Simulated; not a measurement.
# BaFeO3 (Pm-3m): relaxation of cell and atoms with PBEsol

Aim: the relaxation of cell and atoms of BaFeO3 with PBEsol.

All numbers are computed with an electronic-structure code; they aren't measurements. Logs are shortened: lines on timing, memory, paths and dates and some standing lists are left out, and cuts for length are marked.

**1. The crystal as given**

Symmetry: Pm-3m, No. 221, cubic system. The conventional cell has a = 4.020 Å, b = 4.020 Å, c = 4.020 Å, α = 90.00°, β = 90.00°, γ = 90.00°. Around Ba (site symmetry m-3m) lie 12 O at 2.84 Å. Fe (site symmetry m-3m) has 6 O at 2.01 Å as nearest neighbours. O (site symmetry 4/mmm) is surrounded by 2 Fe at 2.01 Å.

**2. Relaxation of cell and atoms, PBEsol, collinear spin, ferromagnetic start**

The input, input.yaml:

```yaml
crystal:
  lattice:
    - [4.02, 0.0, 0.0]
    - [0.0, 4.02, 0.0]
    - [0.0, 0.0, 4.02]
  atoms:
    - { symbol: Ba, position: [0.0, 0.0, 0.0] }
    - { symbol: Fe, position: [0.5, 0.5, 0.5], spin: 3.0 }
    - { symbol: O, position: [0.5, 0.0, 0.5] }
    - { symbol: O, position: [0.0, 0.5, 0.5] }
    - { symbol: O, position: [0.5, 0.5, 0.0] }
hamiltonian:
  xc: pbesol
  pseudopotentials: { kind: paw }
magnetization:
  spin_polarized: true
kpoints:
  mp_grid: { grid: [7, 7, 7] }
scf:
  occupations: { method: fermi_dirac, width: 0.05 }
output:
  forces: true
  stress: true
relax:
  f_tol: 0.01
  max_steps: 40
  cell: { stress_tol: 0.05 }
```

Potentials or basis: built-in PAW.

The run is started by

```console
> dft run input.yaml --threads 2 --pin off --max-ram 5632MiB --backend cpu --events-out ev --progress --plain --runs-dir out
```

What it wrote:

```text
Warning: RAYON_NUM_THREADS=2 ignored (pool sized by the plan → 2); use --threads N
Engine: dft, x86_64-unknown-linux-gnu
Pseudopotentials: kind: paw
Pseudopotential: Ba, paw, valence charge 10, recommended cutoff 420 eV (normal), Ba.paw
Pseudopotential: Fe, paw, valence charge 16, recommended cutoff 420 eV (normal), Fe.paw
Pseudopotential: O, paw, valence charge 6, recommended cutoff 420 eV (normal), O.paw
Functional definition: PBEsol
  exchange = pbesol_x
  correlation = pbesol_c
Crystal: 5 atoms, lattice volume = 64.965 Å³
Basis set: ecut = 420 eV, 1309 PW (Γ), exchange–correlation on 54×54×54 points (8 copies of the dense FFT grid, shifted against one another)
Bands: 29, of which v1, the nominal top of the filled ones, is band 22 counted from 1 (21 counted from 0)
Symmetry: 48 space group operations
Space group: Pm-3m (ITA 221), of the structure as read, at distance tolerance 4.0e-5 Å
Magnetic group: BNS 221.92 (UNI 1594), of the structure as read, at distance tolerance 4.0e-5 Å
k-points: 20 of 343
Non-local potential: Ba, projectors of the file, l = 0: 3, l = 1: 2, l = 2: 2, l = 3: 2
Non-local potential: Fe, projectors of the file, l = 0: 3, l = 1: 2, l = 2: 3, l = 3: 1
Non-local potential: O, projectors of the file, l = 0: 2, l = 1: 2, l = 2: 1
PAW form: soft (Blöchl's): semilocal exchange-correlation on the pseudo side does not see the compensation charge
PAW frozen core: Ba, regenerated for the run's functional, and the local potential with it (the file was generated under x = pbe(κ = 0.804, μ = 0.2195149727645171), c = pbe(β = 0.06672455060314922))
PAW frozen core: Fe, regenerated for the run's functional, and the local potential with it (the file was generated under x = pbe(κ = 0.804, μ = 0.2195149727645171), c = pbe(β = 0.06672455060314922))
PAW frozen core: O, regenerated for the run's functional, and the local potential with it (the file was generated under x = pbe(κ = 0.804, μ = 0.2195149727645171), c = pbe(β = 0.06672455060314922))
PAW one-centre angular grid: Ba, 194 points (default); XC on 64 Gauss nodes
PAW one-centre angular grid: Fe, 590 points (default); XC on 64 Gauss nodes
PAW one-centre angular grid: O, 110 points (default); XC on 64 Gauss nodes
Initial density: superposition of atomic densities (chi_scale 0.1, normalization cell, long waves kept (reshape's long-wave potential 0.00 eV rms))
Starting moments: Σ|m| = 3 μB on 1 of 5 sites
Initial wavefunctions: pseudopotential atomic-orbital guess
Functional: x = pbesol(κ = 0.804, μ = 0.12345679012345678), c = pbesol(β = 0.046)
SCF iter   1: F=—  HF=-11997.282735 eV  |F-HF|=—  |Δ(HF+E_count)|=         —  Δρ=5.33e-2 (↑4.58e-2 ↓5.33e-2)  dr2=4.06e0  dr2_m=4.95e-1  M=3.545 μB ∫|m|=3.605 μB  β_m=0.30  ethr=3.10e-3  ⟨swp⟩=10.2  Hψ=6384  notcnv=0
Mixer restart at iter 1: flushing history
preconditioner: auto → Kerker (q_TF=auto, 2.557 Å⁻¹)  [metal: Δε(μ)=0.011 eV  Ē_g=10.957 eV  σ=0.050 eV  W_gap=0.06  n_scr=18 (ndim 8)  ℏωp=26.9 eV  f_vac=0.000  D(μ)=3.12/eV (n_scr^D=26)]
spin=Collinear: Kerker preconditioning applied to the charge; magnetization (m = ρ↑ − ρ↓) channel mixes plain (no charge-response kernel on spin).
SCF iter   2: F=—  HF=-11996.672885 eV  |F-HF|=—  |Δ(HF+E_count)|=   6.10e-1  Δρ=3.82e-2 (↑2.88e-2 ↓3.82e-2)  dr2=1.74e0  dr2_m=3.70e-1  M=3.682 μB ∫|m|=3.728 μB  β_m=0.57  ethr=3.10e-3  ⟨swp⟩=2.8  Hψ=2184  notcnv=0  defer=29
SCF iter   3: F=—  HF=-11996.268577 eV  |F-HF|=—  |Δ(HF+E_count)|=   4.04e-1  Δρ=1.68e-2 (↑1.68e-2 ↓1.02e-2)  dr2=3.69e-1  dr2_m=5.49e-2  M=3.849 μB ∫|m|=3.894 μB  β_m=0.63  ethr=3.10e-3  ⟨swp⟩=4.4  Hψ=2133  notcnv=0  defer=30
SCF iter   4: F=—  HF=-11996.194930 eV  |F-HF|=—  |Δ(HF+E_count)|=   7.36e-2  Δρ=5.63e-3 (↑5.63e-3 ↓3.44e-3)  dr2=8.75e-2  dr2_m=1.84e-3  M=3.872 μB ∫|m|=3.929 μB  β_m=0.60  ethr=8.40e-4  ⟨swp⟩=3.5  Hψ=2771  notcnv=0  defer=22
SCF iter   5: F=—  HF=-11996.161878 eV  |F-HF|=—  |Δ(HF+E_count)|=         —  Δρ=4.59e-3 (↑2.44e-3 ↓4.59e-3)  dr2=2.24e-2  dr2_m=4.09e-3  M=3.870 μB ∫|m|=3.925 μB  β_m=0.60  ethr=1.99e-4  ⟨swp⟩=3.1  Hψ=2313  notcnv=0  defer=22
Mixer restart at iter 5: flushing history
SCF iter   6: F=—  HF=-11996.170104 eV  |F-HF|=—  |Δ(HF+E_count)|=   8.23e-3  Δρ=3.54e-3 (↑1.82e-3 ↓3.54e-3)  dr2=1.16e-2  dr2_m=2.96e-3  M=3.867 μB ∫|m|=3.919 μB  β_m=0.54  ethr=5.10e-5  ⟨swp⟩=2.1  Hψ=1644  notcnv=0  defer=22
SCF iter   7: F=—  HF=-11996.172241 eV  |F-HF|=—  |Δ(HF+E_count)|=   2.14e-3  Δρ=1.39e-3 (↑1.01e-3 ↓1.39e-3)  dr2=1.82e-3  dr2_m=4.52e-4  M=3.863 μB ∫|m|=3.912 μB  β_m=0.75  ethr=2.64e-5  ⟨swp⟩=2.5  Hψ=2026  notcnv=0  defer=22
SCF iter   8: F=—  HF=-11996.171421 eV  |F-HF|=—  |Δ(HF+E_count)|=   8.20e-4  Δρ=1.13e-3 (↑6.75e-4 ↓1.13e-3)  dr2=1.23e-3  dr2_m=5.20e-5  M=3.862 μB ∫|m|=3.910 μB  β_m=0.75  ethr=4.13e-6  ⟨swp⟩=2.0  Hψ=2279  notcnv=0  defer=22
[... 86 lines left out ...]
SCF 6 converged in 9 iterations: F = -11996.416751 eV  dr2 = 3.94e-9
relax step   6: F+E_penalty+E_count = -11996.41675075 eV  Δ(F+E_penalty+E_count) = -9.186e-4 eV  max|allowed force component| = 2.254e-29 eV/Å  Δτ_max = 0.0000 Å  P = +0.003 GPa  Ω = 59.114 Å³  energy of the carried Pulay correction = +7.006e-4 eV  (9 SCF iters, dr2 threshold 4.61e-7 eV, accepted)
iter 1 solved again at ethr=1.62e-7 eV; its pass at ethr=3.10e-3 eV (dr2=7.14e-5 eV) is discarded
SCF iter   1: F=—  HF=-11996.416288 eV  |F-HF|=—  |Δ(HF+E_count)|=         —  Δρ=1.03e-5 (↑9.36e-6 ↓1.03e-5)  dr2=7.11e-8  dr2_m=2.35e-9  M=3.755 μB ∫|m|=3.789 μB  β_m=0.65  ethr=1.62e-7  ⟨swp⟩=3.8  Hψ=9287  notcnv=0
preconditioner: auto → Resta (q_TF=auto, 2.597 Å⁻¹)  ε∞=6.0  [insulator: Δε(μ)=0.122 eV  Ē_g=12.978 eV  σ=0.050 eV  W_gap=0.52  n_scr=18 (ndim 8)  ℏωp=29.0 eV  f_vac=0.000  D(μ)=1.49/eV (n_scr^D=6)  ε∞_Penn≈6.0]
spin=Collinear: Resta preconditioning applied to the charge; magnetization (m = ρ↑ − ρ↓) channel mixes plain (no charge-response kernel on spin).
SCF iter   2: F=—  HF=-11996.416289 eV  |F-HF|=—  |Δ(HF+E_count)|=   5.76e-7  Δρ=5.29e-6 (↑5.29e-6 ↓3.55e-6)  dr2=2.01e-8  dr2_m=1.80e-9  M=3.755 μB ∫|m|=3.789 μB  β_m=0.43  ethr=1.62e-10  ⟨swp⟩=3.0  Hψ=2229  notcnv=0
SCF iter   3: F=—  HF=-11996.416289 eV  |F-HF|=—  |Δ(HF+E_count)|=   3.97e-8  Δρ=2.70e-6 (↑2.70e-6 ↓2.28e-6)  dr2=4.13e-9  dr2_m=1.73e-10  M=3.755 μB ∫|m|=3.789 μB  β_m=0.66  ethr=4.58e-11  ⟨swp⟩=2.0  Hψ=1720  notcnv=0
SCF iter   4: F=—  HF=-11996.416289 eV  |F-HF|=—  |Δ(HF+E_count)|=   3.24e-8  Δρ=1.63e-6 (↑6.68e-7 ↓1.63e-6)  dr2=2.27e-9  dr2_m=2.39e-10  M=3.755 μB ∫|m|=3.789 μB  β_m=0.83  ethr=9.40e-12  ⟨swp⟩=2.0  Hψ=2003  notcnv=0
SCF iter   5: F=—  HF=-11996.416289 eV  |F-HF|=—  |Δ(HF+E_count)|=   3.49e-9  Δρ=1.28e-6 (↑1.13e-6 ↓1.28e-6)  dr2=6.39e-10  dr2_m=6.38e-10  M=3.755 μB ∫|m|=3.789 μB  β_m=0.92  ethr=5.17e-12  ⟨swp⟩=2.0  Hψ=2019  notcnv=0
SCF iter   6: F=—  HF=-11996.416289 eV  |F-HF|=—  |Δ(HF+E_count)|=   1.17e-9  Δρ=4.59e-7 (↑4.59e-7 ↓2.63e-7)  dr2=1.68e-10  dr2_m=7.51e-12  M=3.755 μB ∫|m|=3.789 μB  β_m=0.96  ethr=1.45e-12  ⟨swp⟩=2.2  Hψ=2092  notcnv=0
SCF iter   7: F=—  HF=-11996.416289 eV  |F-HF|=—  |Δ(HF+E_count)|=  1.66e-10  Δρ=8.23e-8 (↑2.92e-8 ↓8.23e-8)  dr2=5.89e-12  dr2_m=5.57e-13  M=3.755 μB ∫|m|=3.789 μB  β_m=0.98  ethr=1.00e-12  ⟨swp⟩=2.1  Hψ=1919  notcnv=0
SCF iter   8: F=-11996.416289 eV  HF=-11996.416289 eV  |F-HF|=7.28e-12  |Δ(HF+E_count)|=  9.09e-12  Δρ=1.29e-7 (↑2.26e-8 ↓1.29e-7)  dr2=1.27e-11  dr2_m=1.72e-12  M=3.755 μB ∫|m|=3.789 μB  ethr=1.00e-12  ⟨swp⟩=3.6  Hψ=4031  notcnv=0
SCF 7 converged in 8 iterations: F = -11996.416289 eV  dr2 = 1.27e-11
relax step   7: F+E_penalty+E_count = -11996.41628873 eV  Δ(F+E_penalty+E_count) = +4.620e-4 eV  max|allowed force component| = 2.539e-29 eV/Å  Δτ_max = 0.0000 Å  P = -0.009 GPa  Ω = 59.114 Å³  stress off target by 9.32e-3 GPa  SCF on the basis re-selected at this cell (its energy is not comparable with the rows above)  (8 SCF iters)
basis re-selected at this cell: Δ(F+E_penalty+E_count) = +4.620e-4 eV, ΔP = -0.013 GPa vs the last step (what re-selecting the basis moved, of the pressure what is left beyond the Pulay correction that the steps carried, after the strain that the cell walked since its last selection, with what the two solves' SCF thresholds leave and, on support functions, any second-order correction that the steps lacked; it is no measure of the basis error at this ecutwfc). This SCF's stress stands 9.32e-3 GPa from its target on what of the cell is left free (relax.cell.stress_tol is 5.00e-2 GPa) and its largest allowed force component is 2.54e-29 eV/Å (relax.f_tol is 1.00e-2 eV/Å): within both
SCF converged after 8 iterations
Magnetization: 3.7552 μB (23.8776 up, 20.1224 down)
Absolute magnetization: 3.7916 μB (∫|ρ↑−ρ↓|, with the PAW one-centre terms)
Spin contamination: 0.0529 ħ² per cell (⟨S²⟩ above its minimum at these occupations)
Per-site moments (μB) at R_I (Å): [(0.018454917276140265, 1.1362460974744821), (2.831339431683156, 0.8034473206209571), (0.19060340924508687, 0.8034473206209571), (0.19060340924508704, 0.8034473206209571), (0.1906034092450872, 0.8034473206209571)]
Free energy (F): -11996.416289 eV
Harris-Foulkes:  -11996.416289 eV  (|F-HF|=7.28e-12)
Internal energy: -11996.403916 eV  (E = F + TS)
E sigma→0 (E₀):  -11996.410103 eV
Entropy (-TS):   -0.012372 eV (-2.474 meV/atom)
Fermi energy:    11.557058 eV
--- Per-component energies (eV) ---
  E_band       = -271.811023
  E_kinetic    = 1036.787195
  E_local      = -4061.001508  (includes V_loc(G=0)·N_el)
  E_nonlocal   = 422.929220
  E_hartree    = 1665.437712
  E_xc         = -503.412206
  E_vxc        = -568.731941  (∫ρ·V_xc dr)
  E_paw        = -6927.803430  (= ΣΔE_a)
  E_vpaw       = -432.677906  (= ΣTr[D̂ρ^β])
  E_aug_tail   = 0.008683  (compensation charges beyond the density's cutoff)
  E_ewald      = -3629.786081
  E_core_change = 0.436499  (= ΣΔE_core)
  E_smearing   = -0.012372  (= −TS)
  E_closure    = -0.000000  (closes the sum)
  Σ components = -11996.416289   (vs F -11996.416289, Δ=0.00e0)
--- Forces (eV/Å), atoms counted from 1 ---
  atom   1  Ba    -0.00000000    -0.00000000    -0.00000000
  atom   2  Fe     0.00000000     0.00000000     0.00000000
  atom   3  O      0.00000000     0.00000000     0.00000000
  atom   4  O      0.00000000     0.00000000     0.00000000
  atom   5  O      0.00000000    -0.00000000     0.00000000
  max |Σ_I F_I| component: 3.88e-29 eV/Å
--- Stress (GPa, compression-positive) ---
       -0.009317      -0.000000       0.000000
       -0.000000      -0.009317       0.000000
        0.000000       0.000000      -0.009317
  P = ⅓ Tr σ = -0.0093 GPa (-0.093 kbar)
--- Relaxed structure (5 steps of the walk, 5 accepted, 2 SCFs on fresh bases) ---
  F+E_penalty+E_count = -11996.41628873 eV   max|allowed force component| = 2.539e-29 eV/Å   (the final SCF, on the basis selected at the relaxed cell)
  cell:  # Å, volume = 59.1140 Å³
    - [3.895502160586459, -7.222237291452134e-34, -1.283953296258157e-34]
    - [-7.222237291452134e-34, 3.895502160586459, -1.283953296258157e-34]
    - [-1.283953296258157e-34, -1.283953296258157e-34, 3.895502160586459]
  atoms:
    - { symbol: Ba, position: [-8.932977302095404e-36, 9.980980226846925e-37, -5.988588135706739e-37] }
    - { symbol: Fe, position: [0.5, 0.5, 0.5] }
    - { symbol: O, position: [0.5, -7.485735169908553e-37, 0.5] }
    - { symbol: O, position: [2.046100946248227e-36, 0.5, 0.5] }
    - { symbol: O, position: [0.5, 0.5, 1.4971470340174722e-37] }
```

Run time: 7.6 s. Hardware: 2 threads of AMD EPYC 9R45 (Zen 5), shared host; peak memory 0.47 GiB.

What came out:

```
Free energy                            : -11996.4163 eV
Relaxed volume                         : 11.82 Å³/atom
Relaxed cell                           : a = 3.896 Å, b = 3.896 Å, c = 3.896 Å, α = 90.00°, β = 90.00°, γ = 90.00°
Space group after relaxing (to 0.05 Å) : Pm-3m (No. 221)
Energy gained by relaxing              : 48.8 meV/atom
Ionic steps                            : 7
Pressure after relaxing                : 0.0 GPa
Net moment                             : 3.76 μB per cell
Absolute moment                        : 3.79 μB per cell
Site moments                           : Ba +0.02; Fe +2.83; O +0.19 μB
```

The path:
| step | energy change (eV) | largest force (eV/Å) | volume (Å³) |
| --- | --- | --- | --- |
| 1 | 0.0000 | 0.0000 | 64.96 |
| 2 | -0.2514 | 0.0000 | 59.97 |
| 3 | -0.2584 | 0.0000 | 59.19 |
| 4 | -0.2581 | 0.0000 | 59.28 |
| 5 | -0.2435 | 0.0000 | 59.28 |
| 6 | -0.2444 | 0.0000 | 59.11 |
| 7 | -0.2440 | 0.0000 | 59.11 |

Final structure:
```yaml
crystal:
  lattice:
    - [3.89550, 0.00000, 0.00000]
    - [0.00000, 3.89550, 0.00000]
    - [0.00000, 0.00000, 3.89550]
  atoms:
    - { symbol: Ba, position: [0.00000, 0.00000, 0.00000] }
    - { symbol: Fe, position: [0.50000, 0.50000, 0.50000] }
    - { symbol: O, position: [0.50000, 0.00000, 0.50000] }
    - { symbol: O, position: [0.00000, 0.50000, 0.50000] }
    - { symbol: O, position: [0.50000, 0.50000, 0.00000] }
```

Caveat: the plane-wave basis is chosen anew once the cell has moved, so the energies of steps on either side of that aren't comparable; the pressure holds a Pulay correction of +0.7 GPa for the finite cutoff; a cell with one magnetic atom can't hold antiferromagnetic order, which such compounds often take; the PAW data sets come from PBE, with cores solved anew for the run's functional, which leaves a small shift of forces and pressure. Spin-orbit coupling is left out, which matters for the levels of Ba.
